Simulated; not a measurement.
**HfRh3 under pressure: fit and missing row**

HfRh3, Pm-3m, a = 3.895 Å. The structure is a COD entry; whether it is the stable form wasn't checked. The program: PBEsol, PAW, 420 eV, Γ-centred 12×12×12 mesh on 4 atoms, Gaussian smearing 0.10 eV; no spin polarisation. Cell and atoms are relaxed at each pressure, and no other structure is tried, so the rows at high pressure may lie past a change of phase.

```tsv
V (Å³/atom)	P (GPa)
13.071	39.99
13.782	20.00
14.229	10.00
14.481	5.07
14.656	1.92
14.769	0.00
?	-2.08
```

Q: Take V0 = 14.769 Å³/atom, fit the third-order Birch–Murnaghan form to the other rows, and predict the missing volume.

A: With the Eulerian strain f = ½[(V0/V)^(2/3) − 1] and y = P/[3f(1 + 2f)^(5/2)], the form is the line y = B0 + 1.5 B0 (B0′ − 4) f. Rows (f, y): 0.04241, 256.4; 0.02360, 251.7; 0.01257, 249.2; 0.00661, 247.4; 0.00257, 245.9. Means f = 0.01755, y = 250.12; Σ(Δf)² = 0.001024, ΣΔfΔy = 0.2632; the slope is their ratio. y = 245.6 + 257.2 f GPa, so B0 = 245.6 GPa and B0′ = 4 + 2 × (257.2)/(3 × 245.6) = 4.70. P = -2.08 GPa is met at f = -0.00287 (y = 244.86), so V = V0 (1 + 2f)^(−3/2) = 14.897 Å³/atom. The run gave 14.897 Å³/atom, the same to the digits shown.

Spin–orbit coupling is left out, which can shift energies with elements as heavy as these.

Timing: 7 of the runs behind this (inputs of 4 atoms) took 21 to 58 s of wall time each (median 38 s), on one thread of AMD EPYC 7R32 (Zen 2) or Arm Neoverse V2. For example: PBEsol cell relaxation, 58 s. Launch command: `dft run input.yaml --threads 1 --pin off --max-ram 2560MiB --backend cpu --events-out ev --progress --plain --runs-dir out`. The hosts were shared, and the program was a development build.
